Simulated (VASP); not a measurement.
A calculation with VASP 6.6.1 of CoSnN (ASE script, structure typed inline):

Contents of run.py:

```python
from ase import Atoms
from ase.calculators.vasp import Vasp
from ase.dft.bandgap import bandgap

atoms = Atoms(
    ['Sn', 'Sn', 'Co', 'Co', 'N', 'N'],
    cell=[[1.525357, -2.636418, 0.0], [1.525357, 2.636418, 0.0], [0.0, 0.0, 11.774627]],
    scaled_positions=[[0.9987305, 0.0012695, 0.927024], [0.0012695, 0.9987305, 0.427024], [0.663689, 0.336311, 0.23038], [0.336311, 0.663689, 0.73038], [0.329732, 0.670268, 0.187236], [0.670268, 0.329732, 0.687236]],
    pbc=True,
)
atoms.set_initial_magnetic_moments([0.0, 0.0, 2.0, 2.0, 0.0, 0.0])
calc = Vasp(
    directory='calc',
    xc='rpbe',
    pp='PBE',
    setups='materialsproject',
    prec='Accurate',
    encut=520,
    ediff=1e-06,
    ismear=0,
    sigma=0.1,
    lreal=False,
    lasph=True,
    nelm=100,
    algo='Normal',
    isif=2,
    lwave=False,
    lcharg=True,
    ispin=2,
    lorbit=11,
    lmaxmix=4,
    lelf=True,
    lvhar=True,
    kpts=[10, 10, 3],
    gamma=True,
    nbands=41,
)
atoms.calc = calc

print('energy (eV):', atoms.get_potential_energy())
print('free energy (eV):', atoms.get_potential_energy(force_consistent=True))
print('forces (eV/A):')
print(atoms.get_forces())
print('stress (eV/A^3, Voigt):', atoms.get_stress())
print('Fermi level (eV):', calc.get_fermi_level())
print('moment (muB):', atoms.get_magnetic_moment())
print('site moments (muB):', atoms.get_magnetic_moments())
gap, top, bottom = bandgap(calc)
print('band gap (eV):', gap, 'from (spin, k, band)', top, 'to', bottom)
```

Potentials or basis: VASP PAW PBE potentials, release 64 (Sn_d, Co, N).

Run with:

```console
$ python run.py
```

The cell comes from a database or a generator and needn't be the stable form of this composition.

**Question.** Write the same calculation in another form: native input, structure from a POSCAR.

**Answer.** As run:

INCAR

```
SYSTEM = CoSnN
PREC = Accurate
ENCUT = 520
EDIFF = 1E-6
ISMEAR = 0
SIGMA = 0.1
LREAL = .False.
LASPH = .True.
NELM = 120
ALGO = Fast
ISIF = 2
LWAVE = .False.
LCHARG = .False.
ISPIN = 2
MAGMOM = 0 0 2 2 0 0
LORBIT = 11
LMAXMIX = 4
GGA = RP
```

KPOINTS

```
regular mesh
0
Gamma
  10 10 3
  0 0 0
```

File POSCAR:

```
CoSnN
3.0459
    0.500790242621     -0.865562887816      0.000000000000
    0.500790242621      0.865562887816      0.000000000000
    0.000000000000      0.000000000000      3.865729997702
Sn Co N
2 2 2
Direct
    0.9987305000      0.0012695000      0.9270240000
    0.0012695000      0.9987305000      0.4270240000
    0.6636890000      0.3363110000      0.2303800000
    0.3363110000      0.6636890000      0.7303800000
    0.3297320000      0.6702680000      0.1872360000
    0.6702680000      0.3297320000      0.6872360000
```

Potentials or basis: VASP PAW PBE potentials, release 64 (Sn_d, Co, N).

Launch:

```console
$ cat potpaw_PBE.64/Sn_d/POTCAR potpaw_PBE.64/Co/POTCAR potpaw_PBE.64/N/POTCAR > POTCAR
$ mpirun -np 1 vasp_std > vasp.out
```

Both were run:

|  | ASE script, structure typed inline | native input, structure from a POSCAR |
| --- | --- | --- |
| Pressure | 1.8 GPa | 1.8 GPa |
| Largest force | 0.190 eV/Å | 0.190 eV/Å |
| Band gap on the k mesh | none (metal or under the smearing width) | none (metal or under the smearing width) |
| Net moment | 0.00 μB per cell | 0.00 μB per cell |
| Valence electrons inside the program's atomic spheres | Sn 12.27; Co 8.46; N 3.61 | Sn 12.27; Co 8.46; N 3.61 |

Keys that steer only the numerical path or the files written may differ.

Caveat: the starting moments collapsed, and a magnetic state may lie lower; the PAW data sets were made with another functional, which shifts forces and pressure a little; this functional lacks dispersion, which binds the layers, so the pressure and a relaxed spacing across them are unreliable.

Of two timed runs behind this (RPBE single point; inputs of 6 atoms), the shorter needed 6 min of wall time and the longer 6.4 min, on one MPI rank of AMD EPYC 9R45 (Zen 5). The hosts were shared with other jobs, which can slow a run.
